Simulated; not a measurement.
**N on an O site in SnO2**

Computed with an electronic-structure code, DFT PBE, scalar-relativistic, plane waves, PAW. (420 eV cutoff, 2×2×2 k-mesh, shifted by half a step, Gaussian smearing of 0.01 eV, collinear spin in charge 0 alone)

Host crystal, relaxed:

```
Sn O
1.0
     4.82719    0.00000    0.00000
     0.00000    4.82719    0.00000
     0.00000    0.00000    3.23815
Sn O
2 4
Cartesian
  2.4136 2.4136 1.6191
  0.0000 0.0000 0.0000
  0.9337 3.8935 1.6191
  3.8935 0.9337 1.6191
  1.4799 1.4799 0.0000
  3.3473 3.3473 0.0000
```

Supercell of 48 atoms, rows in host cell vectors: 1 1 -2; -1 1 2; 1 -1 2. Atoms relax at the host's cell, keeping the symmetry that the supercell leaves at the site. The cell is small, so energies carry finite-size errors of tenths of an eV. The host's Kohn–Sham gap is 0.68 eV. Atoms are taken from and returned to the elements' standard states. Charged cells are corrected for image charges with the computed static dielectric tensor (mean 13.0) and aligned with the host's potential at far atoms (alignment terms reach 0.07 eV). No band-filling term is added, and the Fermi level counts from the host's valence band top.

Defect: N on an O site at (0.193, 0.807, 0.500) of the host cell.

**Question.** What is the formation energy of the neutral defect?

**Answer.** 4.52 eV.

**Question.** Does the neutral defect carry a moment, and how do its surroundings relax?

**Answer.** It changes the cell's moment by 1.00 μB. The nearest neighbours before are 3 Sn at 2.09 Å; after relaxation the atoms near the site are 1 Sn at 2.12 Å, 2 Sn at 2.13 Å, 1 O at 2.69 Å; the largest move is 0.05 Å.

**Question.** Charges +1, 0, -1 were computed. Which is stable where in the gap?

**Answer.** Among the charges computed the stable one is 0 at the valence band top and stays so across the gap. In charge +1, -1 the extra carrier would gain by moving to a band edge of the host, so it isn't bound in the gap. Levels between neighbouring charges: (+1/0) -0.61 eV, (0/-1) 1.08 eV.

Time and hardware: 7 of the runs behind this (inputs of 2 to 48 atoms) took 4 s to 3.7 min of wall time each (median 39 s), on 1 to 4 threads of Arm Neoverse V2 or Intel Xeon 6975P-C (Granite Rapids), where recorded. Among them: PBE single point, 5.1 s on 4 threads; PBE relaxation (3 runs), 98 s to 3.7 min each on 4 threads. Launch command of the longest: `dft run input.yaml --threads 4 --pin off --max-ram 6144MiB --backend cpu --events-out ev --progress --plain --runs-dir out`. Each time covers all that its run computed. Some machines were shared with other jobs. The program was a development build.
